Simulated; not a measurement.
A crystal relaxed with r2SCAN in a PAW code has space group R-3m:H (No. 166) and a = 4.050 Å, c = 20.215 Å.

| atom | site | x | y | z |
| --- | --- | --- | --- | --- |
| La | 6c | 0.3333 | 0.6667 | 0.9248 |
| Xx | 6c | 0.6667 | 0.3333 | 0.7106 |
| F | 6c | 0.3333 | 0.6667 | 0.7960 |

r2SCAN gives a direct gap of 4.67 eV at Γ–S₀ (0.97 of the way from Γ). With HSE06 the gap is 5.85 eV and direct, at Γ–S₀ (0.97 of the way from Γ). Meshes: r2SCAN 8×8×8, HSE06 4×4×4. r2SCAN's ε∞ is 3.5 along x and y, 3.2 along z.

Problem. Which element is Xx?
A. O
B. S
C. Se
D. Te

Solution. A. Xx is O: LaOF (started from an entry of an open crystallographic database). Around La lie 4 O at 2.41–2.42 Å and 4 F at 2.58–2.60 Å; around O lie 4 La at 2.41–2.42 Å; around F lie 4 La at 2.58–2.60 Å.

Calculated for a static, non-magnetic cell.

The runs are scalar-relativistic, without spin-orbit coupling.

Where an edge lies off the special points, it is a point of the mesh or the k point where a search put PBE's edge or least direct gap, reused for the other functionals, whose own edges may lie a little apart.

For a response run the program warns that the ground state's bands aren't all converged, so ε∞ carries an extra error.

Time and hardware: 8 timed runs behind this (inputs of 6 atoms) took 4.7 to 61 s of wall time each (median 27 s), on 2 threads of AMD EPYC 7R13 (Zen 3), plus one NVIDIA H100 GPU for 3 of the runs. Among them: PBE band structure, 6.5 s on 2 threads; HSE06 single point, 55 s on one NVIDIA H100 GPU, with 2 threads. This isn't a like-for-like benchmark. The hosts were shared, and the program was a development build.
